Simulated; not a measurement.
A plane-wave DFT run (scalar-relativistic PAW potentials unless the input names others): input and command.

```yaml
crystal:
  lattice:
    - [3.85, 0.0, 0.0]
    - [-1.925, 3.3341978, 0.0]
    - [0.0, 0.0, 4.14]
  atoms:
    - { symbol: "Y", position: [0.0, 0.0, 0.0] }
    - { symbol: Si, position: [0.33333333, 0.66666667, 0.5] }
    - { symbol: Si, position: [0.66666667, 0.33333333, 0.5] }
basis:
  ecutwfc: 420
kpoints:
  mp_grid: { grid: [12, 12, 10] }
hamiltonian:
  xc: pbesol
  hubbard: { sites: [{ species: Si, l: f, u_eff: 4.0 }] }
scf:
  occupations: { method: gaussian, width: 0.1 }
  max_iter: 75
output:
  forces: true
  eigenvalues: true
  stress: true
relax:
  adjacent_minimum: "off"
  f_tol: 0.005
  max_steps: 80
  cell: { stress_tol: 0.05 }
```

```bash
dft run input.yaml --threads 4 --pin off --max-ram 8192MiB --backend cpu --events-out ev --progress --plain --runs-dir out
```

Question: What will the program do with this input?

Answer: The program refuses it, because of a U on a shell that isn't there (hamiltonian.hubbard: not typed → {"sites": [{"species": "Si", "l": "f", "u_eff": 4.0}]}). Without that key it is accepted.

Abridged log:
```
Error: inconsistent input (hamiltonian.hubbard.sites[].l, hamiltonian.hubbard.sites[].shell): the file of Si doesn't list 4f, and it can't be added: PBE doesn't bind the shell 4f of the free atom, whose level lies at +1.08 eV. Type an atom or ion with it (hamiltonian.pseudopotentials.projection_atoms), take another file or name another shell
```

Cost: 1 run of about 0.0053 core-minutes, on Intel Xeon Platinum 8175M (Skylake/Cascade Lake) (shared hosts).